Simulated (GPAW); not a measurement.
BaTiO3:

```
Ba Ti O
1.0
     3.99980    0.00000    0.00000
     0.00000    3.99980    0.00000
     0.00000    0.00000    4.01800
Ba Ti O
1 1 3
Direct
  0.00000 0.00000 0.00000
  0.50000 0.50000 0.49000
  0.00000 0.50000 0.51700
  0.50000 0.00000 0.51700
  0.50000 0.50000 0.01900
```

```yaml
Program: GPAW 26.7.0
Task: relaxation of cell and atoms
Functional: revPBE
Dispersion: D3
Potentials_or_basis: the program's PAW data sets (release 1.2.1) made for this functional
Cutoff: 800 eV
Basis: pw
k_mesh: 4 × 4 × 4
Occupations: fermi-dirac, width 0.05 eV
Spin: no spin polarisation
```

At the start: pressure 2.7 GPa; volume 12.86 Å³/atom.

Where does the relaxation end?

Over 25 steps the energy falls by 7.7 meV/atom and the volume is 13.32 Å³/atom (+3.6 %); space group P4mm (No. 99, to 0.05 Å).

The path:
| step | energy change (eV) | largest force (eV/Å) | pressure (GPa) | volume (Å³) |
| --- | --- | --- | --- | --- |
| 1 | 0.0000 | 0.2569 | 2.67 | 64.28 |
| 2 | -0.0025 | 0.2340 | 2.52 | 64.36 |
| 3 | -0.0070 | 0.1909 | 2.22 | 64.53 |
| 4 | -0.0123 | 0.1338 | 1.82 | 64.76 |
| 5 | -0.0174 | 0.0973 | 1.34 | 65.05 |
| 6 | -0.0215 | 0.0530 | 0.82 | 65.38 |
| 7 | -0.0246 | 0.0704 | 0.28 | 65.73 |
| 8 | -0.0268 | 0.0835 | -0.25 | 66.06 |
| 9 | -0.0288 | 0.0858 | -0.78 | 66.38 |
| 10 | -0.0308 | 0.0751 | -1.19 | 66.63 |
| 11 | -0.0332 | 0.0764 | -1.34 | 66.77 |
| 12 | -0.0360 | 0.0718 | -1.06 | 66.76 |
| 13 | -0.0382 | 0.0179 | -0.30 | 66.60 |
| 14 | -0.0375 | 0.0832 | 0.62 | 66.36 |
| 15 | -0.0377 | 0.0667 | 0.55 | 66.38 |
| 16 | -0.0379 | 0.0443 | 0.43 | 66.41 |
| 17 | -0.0381 | 0.0372 | 0.28 | 66.45 |
| 18 | -0.0383 | 0.0297 | 0.12 | 66.50 |
| 19 | -0.0385 | 0.0431 | -0.02 | 66.55 |
| 20 | -0.0386 | 0.0434 | -0.11 | 66.59 |
| 21 | -0.0386 | 0.0296 | -0.16 | 66.63 |
| 22 | -0.0386 | 0.0282 | -0.16 | 66.62 |
| 23 | -0.0386 | 0.0256 | -0.15 | 66.62 |
| 24 | -0.0387 | 0.0217 | -0.14 | 66.62 |
| 25 | -0.0387 | 0.0169 | -0.12 | 66.62 |

Final structure:
```xyz
5
Lattice="3.9929 0.0000 0.0000 0.0000 3.9929 0.0000 0.0000 0.0000 4.1783" Properties=species:S:1:pos:R:3 pbc="T T T"
Ba    0.0000    0.0000   -0.0330
Ti    1.9964    1.9964    1.9797
O     0.0000    1.9964    2.1738
O     1.9964    0.0000    2.1738
O     1.9964    1.9964    0.1534
```

Caveat: the k mesh is coarse; the real-space grid changes only in steps as the cell moves.

The revPBE+D3 cell relaxation behind this (5 atoms in its input) needed 10 min of wall time on one thread of AMD EPYC 7R13 (Zen 3). The host was shared, so the time is rough.
